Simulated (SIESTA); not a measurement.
Runs of SIESTA 5.4.2 on MgSe. The structure is cubic, space group F-43m (No. 216). The conventional cell has a = 5.938 Å, b = 5.938 Å, c = 5.938 Å, α = 90.00°, β = 90.00°, γ = 90.00°. Se (site symmetry -43m) has 4 Mg at 2.57 Å as nearest neighbours. Mg (site symmetry -43m) is surrounded by 4 Se at 2.57 Å. The cell comes from a database or a generator and needn't be the stable form of this composition.

| task | level | potentials or basis | gap on the mesh (eV) | pressure (GPa) | V0 of scaled cells (Å³/atom) | B0 (GPa) |
| --- | --- | --- | --- | --- | --- | --- |
| equation of state | PBEsol | PseudoDojo 0.4 standard (PBEsol files), DZP (energy shift 0.003 Ry; two zetas on semicore shells) | - | - | 26.74 | (a) |
| band structure | LDA | PseudoDojo 0.4 standard (LDA files), DZP (energy shift 0.003 Ry; two zetas on semicore shells) | (c) | -0.5 | - | - |
| band structure | PBEsol | PseudoDojo 0.4 standard (PBEsol files), DZP (energy shift 0.003 Ry; two zetas on semicore shells) | 2.53 | 1.1 | - | - |
| equation of state | LDA | PseudoDojo 0.4 standard (LDA files), DZP (energy shift 0.003 Ry; two zetas on semicore shells) | - | - | 25.91 | (b) |

Alike in all rows: no spin polarisation; cell as given; k mesh 8 × 8 × 8; smearing fermi-dirac 0.05 eV; grid cutoff 800 Ry; energy shift 0.003 Ry.

Estimate the missing entries.

(a) 46; (b) 50; (c) 2.43.

Caveats: the basis of atomic orbitals isn't converged, which shifts pressures, moduli and gaps.

A k mesh can miss the band edges, and the runs leave out spin-orbit coupling on Se.

Not every run made on this cell is shown here.

Wall times with 2 atoms in the input: LDA band structure, 20 s; PBEsol band structure, 22 s; LDA equation of state, 2.5 min; PBEsol equation of state, 2.7 min. They ran on one thread of Arm Neoverse V1 or Intel Xeon Platinum 8488C (Sapphire Rapids). Each time covers all that its run computed. The hosts were shared, so the times are rough.
